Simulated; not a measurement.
**GaP: computed DOS**

```
Ga P
1.0
     0.00000    2.72525    2.72525
     2.72525    0.00000    2.72525
     2.72525    2.72525    0.00000
Ga P
1 1
Direct
  0.00000 0.00000 0.00000
  0.75000 0.75000 0.75000
```

Conventional cell: a = 5.451 Å, b = 5.451 Å, c = 5.451 Å, α = 90.00°, β = 90.00°, γ = 90.00°. Around Ga (atom 1) lie 4 P at 2.36 Å. P (atom 2) is surrounded by 4 Ga at 2.36 Å.

The cell is COD entry 9008846, as deposited and not checked against the literature; nothing was relaxed.

Method: DFT, PBE, all-electron LAPW, scalar-relativistic.

Settings: a Γ-centred 10×10×10 k mesh, Fermi–Dirac smearing of 0.05 eV, basis error target 0.5 meV/atom, no spin polarisation.

States per eV and cell, averaged over 0.4 eV, from -12.6 to 3.6 eV, with energies (bin centres) from the valence-band top; empty bins are left out. The partial columns, the largest 3 alone, are projections on Löwdin-orthogonalised atomic shells (those that the program's projection atoms carry: the occupied ones and, for some elements, an empty d or f shell; other empty shells have no column), summed over atoms of an element. Weights on diffuse s and p shells depend on that basis and aren't pure angular character.

```csv
E (eV),total,P 3p,Ga 4p,P 3s
-12.5,0.03,0.00,0.00,0.02
-12.1,0.21,0.01,0.03,0.10
-11.7,0.34,0.01,0.07,0.16
-11.3,0.46,0.02,0.10,0.22
-10.9,0.62,0.03,0.14,0.31
-10.5,0.97,0.04,0.22,0.52
-10.1,1.13,0.04,0.27,0.65
-9.7,1.21,0.02,0.32,0.75
-9.3,0.04,0.00,0.01,0.02
-6.5,1.38,0.64,0.10,0.05
-6.1,1.22,0.55,0.13,0.08
-5.7,0.63,0.29,0.07,0.07
-5.3,0.42,0.19,0.05,0.05
-4.9,0.33,0.15,0.04,0.05
-4.5,0.24,0.11,0.03,0.04
-4.1,0.22,0.11,0.03,0.03
-3.7,1.15,0.67,0.38,0.03
-3.3,1.04,0.61,0.33,0.03
-2.9,1.24,0.75,0.39,0.03
-2.5,1.59,1.01,0.50,0.03
-2.1,1.49,0.98,0.44,0.02
-1.7,1.43,0.97,0.39,0.02
-1.3,1.35,0.97,0.34,0.01
-0.9,0.77,0.57,0.17,0.01
-0.5,0.38,0.30,0.07,0.00
-0.1,0.09,0.08,0.01,0.00
1.5,0.00,0.00,0.00,0.00
1.9,0.26,0.04,0.10,0.04
2.3,0.79,0.16,0.25,0.11
2.7,1.75,0.41,0.48,0.22
3.1,1.79,0.49,0.47,0.18
3.5,0.79,0.23,0.21,0.07
```

**Question.** Which of the resolved shells contributes most in the top eV of the valence band?

**Answer.** P 3p, with 78 % of all states there; Ga 4p follows with 19 %.

Run time: the run behind this (2 atoms in its input) took 25 s of wall time on one thread (processor not recorded). The program was a development build.
